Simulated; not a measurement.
## NbP: the effect of functional

The system is NbP.

```
Nb P
1.0
    -1.67492    1.67492    5.74011
     1.67492   -1.67492    5.74011
     1.67492    1.67492   -5.74011
Nb P
2 2
Cartesian
  1.6749 0.0000 2.8687
  0.0000 0.0000 5.7387
  0.0000 1.6749 3.8200
  0.0000 0.0000 0.9500
```

The cell is a database's computed one.

Alike in all runs:

| Quantity | Value |
| --- | --- |
| Program | unnamed code |
| Task | band structure |
| Potentials or basis | all-electron LAPW, scalar-relativistic |
| Cutoff | 207 eV (chosen from the basis error) |
| Basis error allowed | 0.002 eV/atom |
| k mesh | 11 × 11 × 11 |
| Occupations | fermi-dirac, width 0.05 eV |
| Spin | no spin polarisation |

```csv
functional,pressure (GPa)
PBEsol,?
LDA,-9.3
r2SCAN,-1.7
```

Problem. What does the run with functional PBEsol give?

Solution. Pressure -6.4 GPa.

Runs at the PBE level aren't shown here.

Wall-clock times with 4 atoms in the input: LDA band structure, 71 s; PBEsol band structure, 73 s; r2SCAN band structure, 74 s. They ran on 2 threads of Arm Neoverse V2. Each time covers all that its run computed. The hosts were shared with other jobs. The program was a development build.
